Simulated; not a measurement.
## ThSiO4 in the zircon structure

**What was measured.** A cell as deposited of tetragonal ThSiO4 (space group I4_1/amd), temperature not stated, from the Crystallography Open Database (1978, doi:10.1107/S0567740878004951), has a, c = 7.133, 6.319 Å and 13.39 Å³/atom.

Level of theory: DFT, PBE, scalar-relativistic, no spin polarisation; plane waves to 420 eV with PAW datasets, Γ-centred 4×4×4 mesh, 0.05 eV Gaussian smearing; PAW files: the program's generated set soft_2.

```xyz
12
Lattice="-3.5984 3.5984 3.1758 3.5984 -3.5984 3.1758 3.5984 3.5984 -3.1758" Properties=species:S:1:pos:R:3 pbc="T T T"
Si    0.0000    0.0000    3.1758
Si    3.5984    0.0000    1.5879
Th    0.0000    3.5984    1.5879
Th    0.0000    0.0000    0.0000
O     3.5984    2.3293   -1.0581
O     3.5984    1.2691    2.6460
O     3.5984   -1.2691    2.6460
O     0.0000    1.2691    2.1177
O     1.2691    0.0000    4.2340
O     4.8674    0.0000    0.5298
O     2.3293    0.0000    0.5298
O     2.3293    3.5984    1.0581
```

The start was a prototype's sites filled with these elements; the Crystallography Open Database holds the compound in this structure.

The geometry was relaxed with PBE and stays fixed; the gap of the first row includes a band path, the others are on their meshes. A negative pressure means that the level wants a smaller cell.

```json
{"level": "PBE", "k-mesh": "4×4×4", "gap (eV)": "4.92", "P (GPa)": "0.0", "f electrons (Löwdin)": "0.67", "rough cost (core-min)": "–"}
```

Task: One more run on this cell gave a gap of 4.85 eV, a pressure of -4.5 GPa. Which level was it?
A. PBE with spin–orbit coupling (4×4×4)
B. r²SCAN (4×4×4, 500 eV)
C. PBEsol (4×4×4)
D. LDA (4×4×4)

Result: C.

Task: One more run on this cell gave a gap of 5.58 eV, a pressure of -3.4 GPa. Which level was it?
A. PBE with spin–orbit coupling (4×4×4)
B. PBEsol (4×4×4)
C. r²SCAN (4×4×4, 500 eV)
D. LDA (4×4×4)

Result: C.

The levels offered and not asked for:
```tsv
level	k-mesh	gap (eV)	P (GPa)	f electrons (Löwdin)	rough cost (core-min)
PBE with spin–orbit coupling	4×4×4	4.95	-0.1	0.65	0.9
LDA	4×4×4	4.82	-8.7	0.67	0.11
```

**Why the levels differ.**

To first order a pressure P at this geometry moves the equilibrium volume by ΔV/V ≈ P/B0, with B0 = 156 GPa from PBE's equation of state: r²SCAN −3.44/155.8 = −2.2 %, about 13.4 Å³/atom; PBEsol −4.54/155.8 = −2.9 %, about 13.3 Å³/atom; LDA −8.65/155.8 = −5.6 %, about 12.9 Å³/atom (from 13.71). These are estimates, not relaxations.

The database's cell has 13.39 Å³/atom; among these estimates r²SCAN comes closest.

The pressures rise from LDA over PBEsol to PBE. The gradient terms favour an uneven density and so weaken the binding; PBEsol's are smaller than PBE's, and LDA has none.

Spin–orbit coupling leaves the gap on the mesh nearly as it is, so the states at the edges carry little orbital momentum on heavy atoms, or both edges shift alike.

**Against experiment.** PBE gives 7.197, 6.352 Å and 13.71 Å³/atom, +2.3 % in volume (+0.8 % in length) from the database's cell. PBE usually overestimates volumes by a few per cent. Spin–orbit coupling, left out, also moves the volume of such heavy elements' compounds.

Kohn–Sham gaps of semilocal functionals lie under measured ones, often by a third or more.

Pressures are a third of the stress tensor's trace; costs are rough, on shared cores.
